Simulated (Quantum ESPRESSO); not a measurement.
# MnI2 (P-3m1) in Quantum ESPRESSO: equation of state

How stiff is MnI2 in PBEsol, and what volume does it want? The cell is scaled to several volumes.

Program: Quantum ESPRESSO 7.5. These are calculated values, not measurements. Logs are shortened: lines on timing, memory, paths and dates and some standing lists are left out, and cuts for length are marked.

## (1) The structure

The structure is trigonal, space group P-3m1 (No. 164). The conventional cell has a = 4.160 Å, b = 4.160 Å, c = 6.820 Å, α = 90.00°, β = 90.00°, γ = 120.00°. I (site symmetry 3m) is surrounded by 3 Mn at 2.95 Å. Mn (site symmetry -3m) is surrounded by 6 I at 2.95 Å.

## (2) Single point, PBEsol, collinear spin, ferromagnetic start, 32.03 Å³/atom

Contents of pw.in:

```
&CONTROL
  calculation = 'scf'
  prefix = 'pwscf'
  outdir = './tmp'
  pseudo_dir = './pseudo'
  tstress = .true.
  disk_io = 'nowf'
/
&SYSTEM
  ibrav = 0
  nat = 3
  ntyp = 2
  ecutwfc = 45
  ecutrho = 360
  nbnd = 25
  occupations = 'smearing'
  smearing = 'fd'
  degauss = 0.00367493
  nspin = 2
  starting_magnetization(1) = 0
  starting_magnetization(2) = 0.2667
/
&ELECTRONS
  conv_thr = 6d-10
  electron_maxstep = 120
  mixing_beta = 0.3
/
ATOMIC_SPECIES
I    126.9045 i_pbesol_v1.uspp.F.UPF
Mn    54.9380 mn_pbesol_v1.5.uspp.F.UPF
CELL_PARAMETERS angstrom
   4.0750782123    0.0000000000    0.0000000000
  -2.0375391061    3.5291212542    0.0000000000
   0.0000000000    0.0000000000    6.6807772614
ATOMIC_POSITIONS crystal
I      0.6666666667    0.3333333333    0.7500000000
I      0.3333333333    0.6666666667    0.2500000000
Mn     0.0000000000    0.0000000000    0.0000000000
K_POINTS automatic
7 7 4 0 0 0
```

Potentials or basis: GBRV 1.5 PBEsol.

On the command line:

```
OMP_NUM_THREADS=1 mpirun -n 2 pw.x -nk 2 -in pw.in > pw.out
```

pw.out:

```text
This program is part of the open-source Quantum ESPRESSO suite
     for quantum simulation of materials; please cite
         "P. Giannozzi et al., J. Phys.:Condens. Matter 21 395502 (2009);
         "P. Giannozzi et al., J. Phys.:Condens. Matter 29 465901 (2017);
         "P. Giannozzi et al., J. Chem. Phys. 152 154105 (2020);
     in publications or presentations arising from this work. More details at

     Message from routine setup:
     using ibrav=0 with symmetry is DISCOURAGED, use correct ibrav instead

     K-points division:     npool     =       2
     Subspace diagonalization in iterative solution of the eigenvalue problem:
     a serial algorithm will be used

     G-vector sticks info
     --------------------
     sticks:   dense  smooth     PW     G-vecs:    dense   smooth      PW
     Sum        1483     745    211                74735    26537    4199

     Using Slab Decomposition

     bravais-lattice index     =            0
     lattice parameter (alat)  =       7.7008  a.u.
     unit-cell volume          =     648.3748 (a.u.)^3
     number of atoms/cell      =            3
     number of atomic types    =            2
     number of electrons       =        29.00
     number of Kohn-Sham states=           25
     kinetic-energy cutoff     =      45.0000  Ry
     charge density cutoff     =     360.0000  Ry
     scf convergence threshold =      6.0E-10
     mixing beta               =       0.3000
     number of iterations used =            8  plain     mixing
     Exchange-correlation= SLA  PW   PSX  PSC
                           (   1   4  10   8   0   0   0)

     celldm(1)=   7.700782  celldm(2)=   0.000000  celldm(3)=   0.000000
     celldm(4)=   0.000000  celldm(5)=   0.000000  celldm(6)=   0.000000

     crystal axes: (cart. coord. in units of alat)
               a(1) = (   1.000000   0.000000   0.000000 )
               a(2) = (  -0.500000   0.866025   0.000000 )
               a(3) = (   0.000000   0.000000   1.639423 )

     reciprocal axes: (cart. coord. in units 2 pi/alat)
               b(1) = (  1.000000  0.577350 -0.000000 )
               b(2) = (  0.000000  1.154701  0.000000 )
               b(3) = (  0.000000 -0.000000  0.609971 )

     PseudoPot. # 1 for I  read from file:
     i_pbesol_v1.uspp.F.UPF
     Pseudo is Ultrasoft + core correction, Zval =  7.0
     Generated by new atomic code, or converted to UPF format
     Using radial grid of  893 points,  6 beta functions with:
                l(1) =   0
                l(2) =   0
                l(3) =   1
                l(4) =   1
                l(5) =   2
                l(6) =   2
     Q(r) pseudized with  8 coefficients,  rinner =    1.500   1.500   1.500
                                                       1.500   1.500

     PseudoPot. # 2 for Mn read from file:
     mn_pbesol_v1.5.uspp.F.UPF
     Pseudo is Ultrasoft + core correction, Zval = 15.0
     Generated by new atomic code, or converted to UPF format
     Using radial grid of  859 points,  6 beta functions with:
                l(1) =   0
                l(2) =   0
                l(3) =   1
                l(4) =   1
                l(5) =   2
                l(6) =   2
     Q(r) pseudized with  8 coefficients,  rinner =    0.950   0.950   0.950
                                                       0.950   0.950

     atomic species   valence    mass     pseudopotential
     I                 7.00   126.90450     I ( 1.00)
     Mn               15.00    54.93800     Mn( 1.00)

     Starting magnetic structure
     atomic species   magnetization
     I               0.000
     Mn              0.267

     12 Sym. Ops., with inversion, found

   Cartesian axes

     site n.     atom                  positions (alat units)
         1        I      tau(   1) = (   0.5000000   0.2886751   1.2295673  )
         2        I      tau(   2) = (  -0.0000000   0.5773503   0.4098558  )
         3        Mn     tau(   3) = (   0.0000000   0.0000000   0.0000000  )

[... 45 lines left out ...]

     End of self-consistent calculation

 ------ SPIN UP ------------

          k = 0.0000 0.0000 0.0000 (  3357 PWs)   bands (ev):

   -75.7113 -44.5771 -44.5771 -44.5657  -7.7597  -6.9109   0.4661   2.0382
     2.0382   2.8957   2.8957   3.1102   4.6088   4.6088   4.6825   5.4492
     5.4492   8.3153   9.3805  11.5849  11.5849  13.3540  14.2720  14.2720
    14.8727

          k = 0.0000 0.0000 0.1525 (  3315 PWs)   bands (ev):

   -75.7113 -44.5771 -44.5771 -44.5656  -7.6725  -7.0351   0.8221   2.0483
     2.0483   2.8950   2.8950   3.0837   3.9368   4.5262   4.5262   5.5422
     5.5422   9.0117   9.4846  11.4620  11.4620  13.0833  13.8164  13.8164
    13.9493

          k = 0.0000 0.0000-0.3050 (  3278 PWs)   bands (ev):

   -75.7113 -44.5770 -44.5770 -44.5657  -7.5307  -7.2128   1.3642   2.0587
     2.0587   2.8540   2.8943   2.8943   3.3210   4.4552   4.4552   5.6236
     5.6236   9.5320   9.7029  11.3499  11.3499  12.8414  13.3608  13.5405
    13.5405
[... 157 lines left out ...]
   -75.7113 -44.5780 -44.5773 -44.5655  -7.2502  -6.8451   1.2416   1.4242
     2.0974   2.1406   2.7697   2.9811   3.0980   3.4278   3.8635   5.2685
     5.4254   9.1593  10.1221  11.2782  11.6195  12.0693  13.5716  14.7320
    15.2464

          k = 0.0000 0.4949-0.1525 (  3307 PWs)   bands (ev):

   -75.7113 -44.5785 -44.5775 -44.5654  -6.9342  -6.7729   0.6071   1.3379
     2.0944   2.1557   2.6785   2.9619   3.0026   3.2529   3.4138   5.2699
     5.3283   8.3104   9.8918  10.9941  11.4992  12.0533  14.0466  15.6831
    16.4505

          k =-0.1429 0.4124-0.1525 (  3307 PWs)   bands (ev):

   -75.7113 -44.5783 -44.5775 -44.5654  -7.0305  -6.7681   1.0098   1.3244
     2.0250   2.2019   2.3958   2.8306   3.0835   3.3392   3.6347   4.8996
     5.3138   9.0589  10.3539  11.3798  11.5904  12.1757  13.4225  14.6363
    15.3339

 ------ SPIN DOWN ----------

          k = 0.0000 0.0000 0.0000 (  3357 PWs)   bands (ev):

   -70.8127 -39.7851 -39.7851 -39.7710  -7.6003  -6.7913   0.9148   3.6617
     3.6617   4.7646   4.7646   4.8223   6.8819   6.8819   6.9544   7.8840
     7.8840   9.0443   9.7756  12.3149  12.3149  14.1149  14.9519  14.9519
    15.5809

          k = 0.0000 0.0000 0.1525 (  3315 PWs)   bands (ev):

   -70.8127 -39.7851 -39.7851 -39.7709  -7.5134  -6.9123   1.3069   3.7040
     3.7040   4.0131   4.6888   4.6888   6.8786   6.8786   6.9919   7.9555
     7.9555   9.7303   9.9746  12.2017  12.2017  13.6030  14.4116  14.4116
    14.4465

          k = 0.0000 0.0000-0.3050 (  3278 PWs)   bands (ev):

   -70.8127 -39.7850 -39.7850 -39.7709  -7.3671  -7.0919   2.0209   2.9925
     3.7526   3.7526   4.6081   4.6081   6.8748   6.8748   7.0062   8.0282
     8.0282   9.9974  10.6251  12.0902  12.0902  13.4041  13.4782  14.1195
    14.1195
[... 157 lines left out ...]
   -70.8126 -39.7864 -39.7854 -39.7707  -7.1098  -6.7168   1.6819   1.9998
     2.8956   3.6188   3.8729   3.8893   6.6723   7.2469   7.2869   7.9341
     7.9694  10.0384  10.8573  11.8600  12.2723  12.8173  13.8102  14.9842
    15.6316

          k = 0.0000 0.4949-0.1525 (  3307 PWs)   bands (ev):

   -70.8126 -39.7872 -39.7856 -39.7705  -6.8113  -6.6381   1.1036   1.6026
     2.9702   3.4847   3.5204   3.6382   6.5496   7.2953   7.3557   7.9650
     8.1547   9.2083  10.5297  11.4990  12.2166  12.7161  14.3498  16.0185
    16.9056

          k =-0.1429 0.4124-0.1525 (  3307 PWs)   bands (ev):

   -70.8126 -39.7869 -39.7857 -39.7705  -6.8997  -6.6385   1.5356   1.6843
     2.8967   3.0449   3.4296   3.7976   6.8852   7.1783   7.3373   7.7339
     8.0840  10.0076  10.9731  11.9281  12.1869  12.7678  13.7632  14.9763
    15.7689

     the Fermi energy is     6.0458 ev

!    total energy              =    -341.41445756 Ry
     estimated scf accuracy    <          5.8E-10 Ry
     smearing contrib. (-TS)   =      -0.00000049 Ry
     internal energy E=F+TS    =    -341.41445706 Ry

     The total energy is F=E-TS. E is the sum of the following terms:
     one-electron contribution =    -201.08989085 Ry
     hartree contribution      =     109.35133160 Ry
     xc contribution           =    -122.23912097 Ry
     ewald contribution        =    -127.43677685 Ry

     total magnetization       =     5.00 Bohr mag/cell
     absolute magnetization    =     5.00 Bohr mag/cell

     convergence has been achieved in  11 iterations

     Computing stress (Cartesian axis) and pressure

     negative rho (up, down):  0.000E+00 3.176E-04
          total   stress  (Ry/bohr**3)                   (kbar)     P=       -6.57
  -0.00004446   0.00000000   0.00000000           -6.54        0.00        0.00
   0.00000000  -0.00004446   0.00000000            0.00       -6.54        0.00
   0.00000000   0.00000000  -0.00004516            0.00        0.00       -6.64

=------------------------------------------------------------------------------=
   JOB DONE.
=------------------------------------------------------------------------------=
```

Run time: 53 s. Hardware: 2 MPI ranks of Arm Neoverse V2, shared host; peak memory 0.48 GiB.

What came out:

```
Free energy                                           : -4645.1803 eV
Pressure                                              : -0.7 GPa
Band gap on the k mesh                                : 0.92 eV, indirect (least direct gap 1.08 eV)
Net moment                                            : 5.00 μB per cell
Absolute moment                                       : 5.00 μB per cell
Site moments                                          : I +0.11; Mn +4.43 μB
Valence electrons inside the program's atomic spheres : I 4.57; Mn 13.57
```

Caveat: spin-orbit coupling is left out, which moves the levels of the heavy elements; an odd mesh through Γ misses points on the zone boundary, where band edges often lie; this functional lacks dispersion, which binds the layers, so the pressure and a relaxed spacing across them are unreliable.

## (3) Single point, PBEsol, collinear spin, ferromagnetic start, 32.71 Å³/atom

pw.in, as its differences from that of step 2:

```diff
@@ -31,5 +31,5 @@
 CELL_PARAMETERS angstrom
-   4.0750782123    0.0000000000    0.0000000000
-  -2.0375391061    3.5291212542    0.0000000000
-   0.0000000000    0.0000000000    6.6807772614
+   4.1037768917    0.0000000000    0.0000000000
+  -2.0518884458    3.5539750396    0.0000000000
+   0.0000000000    0.0000000000    6.7278265388
 ATOMIC_POSITIONS crystal
```

Potentials or basis: GBRV 1.5 PBEsol.

On the command line:

```
OMP_NUM_THREADS=1 mpirun -n 2 pw.x -nk 2 -in pw.in > pw.out
```

Run time: 58 s. Hardware: 2 MPI ranks of Arm Neoverse V2, shared host; peak memory 0.48 GiB.

The run converged. Its results:

```
Free energy                                           : -4645.1678 eV
Pressure                                              : -1.4 GPa
Band gap on the k mesh                                : 1.00 eV, indirect (least direct gap 1.15 eV)
Net moment                                            : 5.00 μB per cell
Absolute moment                                       : 5.00 μB per cell
Site moments                                          : I +0.10; Mn +4.45 μB
Valence electrons inside the program's atomic spheres : I 4.61; Mn 13.58
```

Caveat: spin-orbit coupling is left out, which moves the levels of the heavy elements; an odd mesh through Γ misses points on the zone boundary, where band edges often lie; this functional lacks dispersion, which binds the layers, so the pressure and a relaxed spacing across them are unreliable.

## (4) Single point, PBEsol, collinear spin, ferromagnetic start, 33.39 Å³/atom

pw.in, as its differences from that of step 3:

```diff
@@ -31,5 +31,5 @@
 CELL_PARAMETERS angstrom
-   4.1037768917    0.0000000000    0.0000000000
-  -2.0518884458    3.5539750396    0.0000000000
-   0.0000000000    0.0000000000    6.7278265388
+   4.1320796957    0.0000000000    0.0000000000
+  -2.0660398478    3.5784859869    0.0000000000
+   0.0000000000    0.0000000000    6.7742268087
 ATOMIC_POSITIONS crystal
```

On the command line:

```
OMP_NUM_THREADS=1 mpirun -n 2 pw.x -nk 2 -in pw.in > pw.out
```

Run time: 57 s. Hardware: 2 MPI ranks of Arm Neoverse V2, shared host; peak memory 0.5 GiB.

The run converged. Its results:

* Free energy: -4645.1470 eV
* Pressure: -2.0 GPa
* Band gap on the k mesh: 1.07 eV, indirect (least direct gap 1.22 eV)
* Net moment: 5.00 μB per cell
* Absolute moment: 5.00 μB per cell
* Site moments: I +0.10; Mn +4.47 μB
* Valence electrons inside the program's atomic spheres: I 4.66; Mn 13.58

Caveat: spin-orbit coupling is left out, which moves the levels of the heavy elements; an odd mesh through Γ misses points on the zone boundary, where band edges often lie; this functional lacks dispersion, which binds the layers, so the pressure and a relaxed spacing across them are unreliable.

## (5) Single point, PBEsol, collinear spin, ferromagnetic start, 34.07 Å³/atom

pw.in, as its differences from that of step 4:

```diff
@@ -31,5 +31,5 @@
 CELL_PARAMETERS angstrom
-   4.1320796957    0.0000000000    0.0000000000
-  -2.0660398478    3.5784859869    0.0000000000
-   0.0000000000    0.0000000000    6.7742268087
+   4.1600000000    0.0000000000    0.0000000000
+  -2.0800000000    3.6026656797    0.0000000000
+   0.0000000000    0.0000000000    6.8200000000
 ATOMIC_POSITIONS crystal
```

On the command line:

```
OMP_NUM_THREADS=1 mpirun -n 2 pw.x -nk 2 -in pw.in > pw.out
```

Wall time 55 s (2 MPI ranks of Arm Neoverse V2, shared host); peak memory 0.5 GiB.

The run converged. Its results:

* Free energy: -4645.1188 eV
* Pressure: -2.5 GPa
* Band gap on the k mesh: 1.14 eV, indirect (least direct gap 1.29 eV)
* Net moment: 5.00 μB per cell
* Absolute moment: 5.00 μB per cell
* Site moments: I +0.10; Mn +4.49 μB
* Valence electrons inside the program's atomic spheres: I 4.71; Mn 13.59

Caveat: spin-orbit coupling is left out, which moves the levels of the heavy elements; an odd mesh through Γ misses points on the zone boundary, where band edges often lie; this functional lacks dispersion, which binds the layers, so the pressure and a relaxed spacing across them are unreliable.

## (6) Single point, PBEsol, collinear spin, ferromagnetic start, 34.75 Å³/atom

pw.in, as its differences from that of step 5:

```diff
@@ -31,5 +31,5 @@
 CELL_PARAMETERS angstrom
-   4.1600000000    0.0000000000    0.0000000000
-  -2.0800000000    3.6026656797    0.0000000000
-   0.0000000000    0.0000000000    6.8200000000
+   4.1875504718    0.0000000000    0.0000000000
+  -2.0937752359    3.6265250881    0.0000000000
+   0.0000000000    0.0000000000    6.8651668792
 ATOMIC_POSITIONS crystal
```

Potentials or basis: GBRV 1.5 PBEsol.

On the command line:

```
OMP_NUM_THREADS=1 mpirun -n 2 pw.x -nk 2 -in pw.in > pw.out
```

It took 55 s on 2 MPI ranks of Arm Neoverse V2, shared host; peak memory 0.5 GiB.

It converged, with:

* Free energy: -4645.0841 eV
* Pressure: -3.0 GPa
* Band gap on the k mesh: 1.21 eV, indirect (least direct gap 1.35 eV)
* Net moment: 5.00 μB per cell
* Absolute moment: 5.00 μB per cell
* Site moments: I +0.09; Mn +4.51 μB
* Valence electrons inside the program's atomic spheres: I 4.75; Mn 13.59

Caveat: spin-orbit coupling is left out, which moves the levels of the heavy elements; an odd mesh through Γ misses points on the zone boundary, where band edges often lie; this functional lacks dispersion, which binds the layers, so the pressure and a relaxed spacing across them are unreliable.

## (7) Single point, PBEsol, collinear spin, ferromagnetic start, 35.43 Å³/atom

pw.in, as its differences from that of step 6:

```diff
@@ -31,5 +31,5 @@
 CELL_PARAMETERS angstrom
-   4.1875504718    0.0000000000    0.0000000000
-  -2.0937752359    3.6265250881    0.0000000000
-   0.0000000000    0.0000000000    6.8651668792
+   4.2147431199    0.0000000000    0.0000000000
+  -2.1073715599    3.6500746122    0.0000000000
+   0.0000000000    0.0000000000    6.9097471341
 ATOMIC_POSITIONS crystal
```

On the command line:

```
OMP_NUM_THREADS=1 mpirun -n 2 pw.x -nk 2 -in pw.in > pw.out
```

It took 55 s on 2 MPI ranks of Arm Neoverse V2, shared host; peak memory 0.52 GiB.

It converged, with:

```yaml
Free_energy: -4645.0436 eV
Pressure: -3.4 GPa
Band_gap_on_the_k_mesh: 1.27 eV, indirect (least direct gap 1.40 eV)
Net_moment: 5.00 μB per cell
Absolute_moment: 5.00 μB per cell
Site_moments: I +0.09; Mn +4.53 μB
Valence_electrons_inside_the_program's_atomic_spheres: I 4.80; Mn 13.60
```

Caveat: spin-orbit coupling is left out, which moves the levels of the heavy elements; an odd mesh through Γ misses points on the zone boundary, where band edges often lie; this functional lacks dispersion, which binds the layers, so the pressure and a relaxed spacing across them are unreliable.

## (8) Single point, PBEsol, collinear spin, ferromagnetic start, 36.11 Å³/atom

pw.in, as its differences from that of step 7:

```diff
@@ -31,5 +31,5 @@
 CELL_PARAMETERS angstrom
-   4.2147431199    0.0000000000    0.0000000000
-  -2.1073715599    3.6500746122    0.0000000000
-   0.0000000000    0.0000000000    6.9097471341
+   4.2415893413    0.0000000000    0.0000000000
+  -2.1207946706    3.6733241219    0.0000000000
+   0.0000000000    0.0000000000    6.9537594489
 ATOMIC_POSITIONS crystal
```

On the command line:

```
OMP_NUM_THREADS=1 mpirun -n 2 pw.x -nk 2 -in pw.in > pw.out
```

It took 55 s on 2 MPI ranks of Arm Neoverse V2, shared host; peak memory 0.54 GiB.

The run converged. Its results:

| Property | Result |
| --- | --- |
| Free energy | -4644.9979 eV |
| Pressure | -3.8 GPa |
| Band gap on the k mesh | 1.32 eV, indirect (least direct gap 1.45 eV) |
| Net moment | 5.00 μB per cell |
| Absolute moment | 5.00 μB per cell |
| Site moments | I +0.09; Mn +4.54 μB |
| Valence electrons inside the program's atomic spheres | I 4.84; Mn 13.60 |

Caveat: spin-orbit coupling is left out, which moves the levels of the heavy elements; an odd mesh through Γ misses points on the zone boundary, where band edges often lie; this functional lacks dispersion, which binds the layers, so the pressure and a relaxed spacing across them are unreliable.

## (9) Equation of state, PBEsol, collinear spin, ferromagnetic start

Potentials or basis: GBRV 1.5 PBEsol.

No new run: the results of the series are fitted here.

What came out:

```yaml
Equilibrium_volume: "31.47 Å³/atom (rough: see the caveat)"
Bulk_modulus_at_fixed_shape_and_positions: 37 GPa (rough)
```

Energy against volume, from the lowest point:
| volume (Å³/atom) | energy (meV/atom) |
| --- | --- |
| 32.026 | 0.00 |
| 32.708 | 4.16 |
| 33.389 | 11.10 |
| 34.071 | 20.50 |
| 34.752 | 32.08 |
| 35.433 | 45.58 |
| 36.115 | 60.81 |

Caveat: the minimum lies near or beyond the end of the volumes run; the cell was scaled at fixed shape and fractional positions, which overstates the stiffness of a crystal with free parameters, most of all of layers and chains; this functional lacks dispersion, which binds the layers, so the pressure and a relaxed spacing across them are unreliable. Spin-orbit coupling is left out, which matters for the levels of I.
